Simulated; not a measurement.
What does this script print? It uses the program's Python interface.

The script, `run_pdos.py`:
```python
# -*- coding: utf-8 -*-
'''Projected density of states of SiO2.'''

import logging
import sys
import warnings

import dft as az
from ase import Atoms
import numpy as np

logging.basicConfig(stream=sys.stdout, format='%(levelname)s %(message)s')
logger = logging.getLogger('sio2')
logger.setLevel(logging.INFO)

warnings.simplefilter('ignore', az.DeckWarning)

atoms = Atoms(
    ['Si', 'Si', 'Si', 'O', 'O', 'O', 'O', 'O', 'O'],
    scaled_positions=[
        (0.46973, 0.0, 2 / 3),
        (0.0, 0.46973, 1 / 3),
        (0.53027, 0.53027, 0.0),
        (0.41354, 0.26758, 0.78558),
        (0.73242, 0.14596, 0.452247),
        (0.85404, 0.58646, 0.118913),
        (0.26758, 0.41354, 0.21442),
        (0.14596, 0.73242, 0.547753),
        (0.58646, 0.85404, 0.881087),
    ],
    cell=[
        (4.91636, 0.0, 0.0),
        (-2.45818, 4.257693, 0.0),
        (0.0, 0.0, 5.4084),
    ],
    pbc=True,
)
crystal = az.Crystal.from_ase(atoms)

calculation = (
    crystal.calculation()
    .functional('pbe')
    .kpoints(mesh=(5, 5, 4))  # sampling of the Brillouin zone
    .occupations('fixed')  # no smearing
    .scf(extra_bands=24)
    .density_of_states(projected=True, energy_step=0.1)  # states per eV and cell
)
try:
    outcome = calculation.run()
except az.NonConvergedError as error:
    sys.exit(f'no convergence: {error}')
except az.RefusalError as error:
    sys.exit(f'input refused: {error}')
summary = outcome.report

dos = outcome.density_of_states()
energy = np.asarray(dos.energies_ev) - dos.fermi_ev
curves = {}
for site in outcome.projected_density_of_states().sites:
    for shell in site.shells:
        weight = sum(np.sum(curve.g_bin_mean_per_ev, axis=0) for curve in shell.curves)
        name = f'{site.species} {shell.label}'
        curves[name] = curves.get(name, 0) + weight

logger.info('E-EF   ' + ' '.join(f'{name:>8s}' for name in curves))
for e in np.arange(-8, 6 + 0.1, 0.5):
    logger.info(f'{e:5.1f}  ' + ' '.join(f'{np.interp(e, energy, g):8.3f}' for g in curves.values()))
```

Running `python run_pdos.py` prints:
```text
INFO E-EF      Si 3S    Si 3P     O 2S     O 2P
INFO  -8.0     0.058    0.012    0.011    0.178
INFO  -7.5     0.171    0.069    0.043    0.659
INFO  -7.0     0.158    0.104    0.048    0.777
INFO  -6.5     0.047    0.069    0.019    0.375
INFO  -6.0     0.152    0.331    0.058    1.632
INFO  -5.5     0.011    0.505    0.009    1.799
INFO  -5.0     0.009    0.619    0.016    2.476
INFO  -4.5     0.000    0.025    0.000    0.127
INFO  -4.0     0.000    0.000    0.000    0.000
INFO  -3.5     0.000    0.000    0.000    0.000
INFO  -3.0     0.019    0.703    0.345    5.266
INFO  -2.5     0.007    0.239    0.118    4.814
INFO  -2.0     0.018    0.478    0.276   12.561
INFO  -1.5     0.008    0.327    0.103    8.271
INFO  -1.0     0.006    0.231    0.101    9.954
INFO  -0.5     0.006    0.067    0.040    4.656
INFO   0.0     0.001    0.009    0.007    2.426
INFO   0.5     0.000    0.000    0.000    0.000
INFO   1.0     0.000    0.000    0.000    0.000
INFO   1.5     0.000    0.000    0.000    0.000
INFO   2.0     0.000    0.000    0.000    0.000
INFO   2.5     0.000    0.000    0.000    0.000
INFO   3.0     0.000    0.000    0.000    0.000
INFO   3.5     0.000    0.000    0.000    0.000
INFO   4.0     0.000    0.000    0.000    0.000
INFO   4.5     0.000    0.000    0.000    0.000
INFO   5.0     0.000    0.000    0.000    0.000
INFO   5.5     0.000    0.000    0.000    0.000
INFO   6.0     0.000    0.000    0.000    0.000
```

What to keep in mind:
- Along an axis with an odd division the mesh misses the point at one half; a gap read on a finite mesh is an upper bound on this functional's gap.
- Semilocal gaps usually lie well under measured ones.
- The Fermi level of a run with fixed occupations marks the highest occupied state on its mesh, not mid-gap.
- The crystal has a gap of about 6.00 eV on the mesh; bins of finite width blur the band edges.
- The structure is a deposited one; some such entries were measured under pressure or heat, so a shift against it needn't be the functional's error alone.
- Curves are summed over the cell's atoms. Only shells that the potentials hold have channels, so projections don't add up to the total, least of all where a shell is missing (p of most metals); heights and places of peaks move with the mesh.
- The density of states is complete only as far up as bands were computed.
- Finished in 9.5 s on 1 thread of Arm Neoverse V2, with other jobs on the host, peak memory 0.4 GiB.

(A comment or docstring line of the script was reworded after the run, the code is as it ran; lines on the test bed's own set-up are left out of the output.)
